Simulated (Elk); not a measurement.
## Core levels of GeAs

```
Ge As
1.0
    -1.86660    1.86660    3.02904
     1.86660   -1.86660    3.02904
     1.86660    1.86660   -3.02904
Ge As
1 1
Cartesian
  0.0000 0.0000 6.0463
  0.0000 0.0000 2.5198
```

Atoms are numbered in the order listed.

Structure from Materials Project entry mp-7591 (possibly hypothetical), not relaxed further.

Theory: DFT, PBE, all-electron APW+lo, Dirac cores, scalar-relativistic bands in Elk 11.2.3 with local patches.

Sampling and basis: a Γ-centred 12×12×12 k mesh, Fermi–Dirac smearing of 0.0272 eV, R·Kmax = 8 on the mean sphere radius, lmax = 10, no spin polarisation; no run of a second program bears this one out, and levels, gaps and moments can depend on Elk's basis and start.

Levels are Kohn–Sham eigenvalues in eV below the Fermi level. Cores are solved by the Dirac equation on point nuclei, without Breit or QED terms; the bands are scalar-relativistic. These are initial-state values: measured binding energies are usually larger (except deep s levels of the heaviest atoms), while splittings and shifts carry over better.

As2 (sphere radius 2.20 bohr, 30.88 e inside): 1s 11710.9, 2s 1481.15, 2p1/2 1322.74, 2p3/2 1286.18, 3s 185.27, 3p1/2 132.05, 3p3/2 127.03

Task: List the core levels of Ge1.

Result: 1s 10953.3, 2s 1366.61, 2p1/2 1215.03, 2p3/2 1183.16, 3s 163.82, 3p1/2 113.86, 3p3/2 109.58.

Task: What are the spin–orbit splittings of the core shells of Ge1?

Result: 2p 31.9 eV, 3p 4.3 eV.

The Elk run behind this (2 atoms in its input) took 5.1 min on one thread of Arm Neoverse V1. The command was `OMP_NUM_THREADS=1 elk`. The host was shared, so the time is rough.
